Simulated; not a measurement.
BiTe3: the effect of functional

The system is BiTe3.

```
Bi Te
1.0
     2.15840    1.24615    8.29153
    -2.15840    1.24615    8.29153
     0.00000   -2.49230    8.29153
Bi Te
1 3
Direct
  0.60743 0.60743 0.60743
  0.19482 0.19482 0.19482
  0.02272 0.02272 0.02272
  0.77652 0.77652 0.77652
```

The cell comes from a database or a generator and needn't be the stable form of this composition.

Alike in all runs:

- Program: an electronic-structure code
- Task: band structure
- Potentials or basis: all-electron LAPW, scalar-relativistic
- Basis error allowed: 0.002 eV/atom
- k mesh: 7 × 7 × 7
- Occupations: fermi-dirac, width 0.05 eV
- Spin: no spin polarisation

Task: One run gave: pressure 0.0 GPa; largest force 0.07 eV/Å. Which functional did it use?
A. LDA
B. PBEsol
C. PBE

Result: C.

```csv
functional,cutoff,pressure (GPa),largest force (eV/Å)
PBEsol,170 eV,-2.5,0.08
LDA,171 eV,-3.5,0.12
PBE,170 eV,0.0,0.07
```

Not every run made on this cell is shown here.

Wall-clock times with 4 atoms in the input: PBE band structure, 34 s; LDA band structure, 37 s; PBEsol band structure, 38 s. They ran on 2 threads of AMD EPYC 7R43 (Zen 3). Each time covers all that its run computed. The hosts were shared, so the times are rough. The program was a development build.
